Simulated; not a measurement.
## Gradients around a point defect in GaN with Zn replacing Ga

Defect: Zn replacing Ga, cell charge -1, 48 atoms; a supercell of GaN (wurtzite type, P6_3mc) built from an entry of the Crystallography Open Database (COD), with the ions relaxed around the defect (PBE).

```cif
data_structure
_symmetry_space_group_name_H-M 'P 1'
_symmetry_Int_Tables_number 1
_cell_length_a 6.3600
_cell_length_b 9.5400
_cell_length_c 10.3320
_cell_angle_alpha 90.000
_cell_angle_beta 90.000
_cell_angle_gamma 120.000
_cell_volume 542.90
loop_
_atom_site_label
_atom_site_type_symbol
_atom_site_fract_x
_atom_site_fract_y
_atom_site_fract_z
_atom_site_occupancy
Zn1 Zn 0.16687 0.22267 0.00278 1
Ga2 Ga 0.16653 0.22210 0.50148 1
Ga3 Ga 0.16722 0.55409 0.00130 1
Ga4 Ga 0.16641 0.55557 0.50212 1
Ga5 Ga 0.16927 0.89166 0.00104 1
Ga6 Ga 0.16694 0.88894 0.50217 1
Ga7 Ga 0.66475 0.21975 0.00060 1
Ga8 Ga 0.66661 0.22208 0.50226 1
Ga9 Ga 0.66495 0.55522 0.00108 1
Ga10 Ga 0.66716 0.55577 0.50210 1
Ga11 Ga 0.66706 0.89038 0.00062 1
Ga12 Ga 0.66627 0.88869 0.50222 1
Ga13 Ga 0.33269 0.11210 0.25146 1
Ga14 Ga 0.33371 0.11145 0.75398 1
Ga15 Ga 0.33229 0.44293 0.25163 1
Ga16 Ga 0.33322 0.44429 0.75353 1
Ga17 Ga 0.33327 0.77775 0.25099 1
Ga18 Ga 0.33300 0.77761 0.75341 1
Ga19 Ga 0.83532 0.11191 0.25130 1
Ga20 Ga 0.83330 0.11126 0.75399 1
Ga21 Ga 0.83285 0.44382 0.25073 1
Ga22 Ga 0.83319 0.44413 0.75278 1
Ga23 Ga 0.83357 0.77805 0.25091 1
Ga24 Ga 0.83350 0.77776 0.75293 1
N25 N 0.16672 0.22232 0.19764 1
N26 N 0.16655 0.22219 0.68973 1
N27 N 0.16667 0.55546 0.19074 1
N28 N 0.16611 0.55572 0.68995 1
N29 N 0.16700 0.88903 0.19063 1
N30 N 0.16638 0.88846 0.69001 1
N31 N 0.66639 0.22184 0.19055 1
N32 N 0.66724 0.22289 0.68961 1
N33 N 0.66687 0.55581 0.19055 1
N34 N 0.66760 0.55577 0.69002 1
N35 N 0.66629 0.88871 0.19033 1
N36 N 0.66601 0.88808 0.69015 1
N37 N 0.33388 0.11059 0.44121 1
N38 N 0.33735 0.10854 0.93875 1
N39 N 0.33428 0.44556 0.44138 1
N40 N 0.33927 0.45181 0.93850 1
N41 N 0.33307 0.77758 0.44001 1
N42 N 0.33080 0.77624 0.94121 1
N43 N 0.83184 0.11037 0.44115 1
N44 N 0.82469 0.10776 0.93883 1
N45 N 0.83328 0.44443 0.43978 1
N46 N 0.83295 0.44415 0.94092 1
N47 N 0.83358 0.77796 0.43999 1
N48 N 0.83523 0.77878 0.94095 1
```

Sites (sets of like atoms) are named by element and the number of their first atom in this list.

The defect sits at fractional position (0.1669, 0.2227, 0.0028).

Method: Kohn–Sham DFT, PBE, plane waves and PAW (field gradients read without the response of the frozen cores, which leaves them typically 4 to 6 % off), scalar-relativistic, 420 eV cutoff, Γ-centred 4×3×3 k-points, Fermi–Dirac smearing 0.01 eV, cell charge -1.

V_zz is the principal component of the electric field gradient with the largest magnitude, η = (V_xx − V_yy)/V_zz and C_Q = eQV_zz/h.

Moments used: Q(67Zn) = 122.0 mb; Q(14N) = 20.44 mb; Q(69Ga) = 171.0 mb.

(1) List the sites by distance from the defect with their parameters.

Results:

(1) The run is not spin-polarised.

| site | atoms alike | distance (Å) | V_zz (10²¹ V/m²) | η | C_Q (MHz) |
| --- | --- | --- | --- | --- | --- |
| Zn | 1 | 0.00 | 0.66 | 0.46 | 1.94 |
| N38 | 1 | 1.99 | -2.00 | 0.28 | -0.991 |
| N44 | 1 | 2.00 | -2.02 | 0.22 | -0.996 |
| N40 | 1 | 2.01 | -1.97 | 0.15 | -0.973 |
| N25 | 1 | 2.01 | -1.93 | 0.03 | -0.956 |
| Ga15 | 1 | 3.15 | -2.82 | 0.32 | -11.7 |
| Ga19 | 1 | 3.15 | -2.74 | 0.44 | -11.3 |
| Ga13 | 1 | 3.15 | -2.71 | 0.43 | -11.2 |
| Ga20 | 1 | 3.16 | -2.69 | 0.18 | -11.1 |
| Ga12 | 1 | 6.06 | -0.41 | 0.43 | -1.70 |
| N41 | 1 | 6.63 | 0.049 | 0.13 | 0.024 |

The nearest sites are listed, then the nearest (where missing) and the farthest of each element: 11 of 48 sites, with |V_zz| up to 3.05 on the others.

In the pure host the sites of Ga and N aren't cubic and carry a gradient already, which isn't given here, so their values aren't the defect's effect alone.

The impurity has 4 N at 1.99–2.01 Å; also 1 N at 3.23 Å.

The defect repeats with the cell of 48 atoms, so it feels its images. Ga12 and N41 lie about as near to a second image as to the first, so V_zz and η there (zeros too) aren't those beside a lone defect. The shape of the repeated cell lowers the symmetry of the defect's site from 3m to 1, so η and the spread among like neighbours partly reflect the cell. A uniform background compensates the cell's charge. The cell keeps the host's lattice, and with the defect in it the PBE pressure is 7 GPa (in a charged cell this depends on the convention for the mean potential).

The relaxation (5 steps) took 2.2 min of wall time (8.6 min of CPU time) and 4.7 GiB at its peak, on 4 threads of AMD EPYC 9R45 (Zen 5) (x86_64; 16 cores open to the job, memory cap 8.0 GiB, no GPU), a shared host with a load of 0.3 a core.
